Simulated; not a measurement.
# A sublattice moved along a line in SrTe

Level of theory: DFT r2SCAN, scalar-relativistic, plane waves, PAW. The runs took a 500 eV cutoff, a Γ-centred 8×8×8 mesh and Gaussian smearing (0.05 eV). No spin polarisation. Energies are free energies at this smearing, counted from the undisturbed cell; pressure is positive in compression.

Zero of the scan (as given, not relaxed at this level; it stands at -0.3 GPa; this CsCl-type form isn't the usual structure):

```xyz
2
Lattice="4.0879 0.0000 0.0000 0.0000 4.0879 0.0000 0.0000 0.0000 4.0879" Properties=species:S:1:pos:R:3 pbc="T T T"
Sr    0.0000    0.0000    0.0000
Te    2.0440    2.0440    2.0440
```

Every Te atom is moved by x along the Cartesian unit vector (0.000, 0.000, 1.000); the cell and all other atoms stay fixed.

x (Å), ΔE (meV/cell) and a bar:
```
  -0.2000       20.5 ##############################
  -0.1000        5.0 #######
   0.0000        0.0
   0.0500        1.2 ##
   0.1500       11.4 #################
```

Timing: 5 of the runs behind this (r2SCAN single point; inputs of 2 atoms) took 7 to 23 s of wall time each (median 23 s), on one thread (processor not recorded). The program was a development build.
